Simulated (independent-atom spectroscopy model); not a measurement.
# Microprobe k-ratios of BaSi₃Pt

Material: BaSi₃Pt, density 6.957 g/cm³ (from a DFT-relaxed cell). k-ratios are calculated against notional pure-element standards by Monte Carlo with 8000 tracks; absorption is included, secondary fluorescence is not, and H to Be give no line.

Beam 20 keV at normal incidence, take-off angle 52.5°.

```
 line  mass share (%)  k-ratio  k / mass fraction  escaping fraction  mean depth (nm)
Ba Lα            33.0    0.288               0.87               0.84              370
Si Kα            20.2    0.160               0.79               0.57              420
Pt Mα            46.8    0.346               0.74               0.58              410
```

Run: 0.83 s of CPU time on 1 thread of Intel(R) Xeon(R) Processor @ 2.60GHz (shared host), peak memory 0.87 GiB. The time includes the standards where they had not yet been cached.
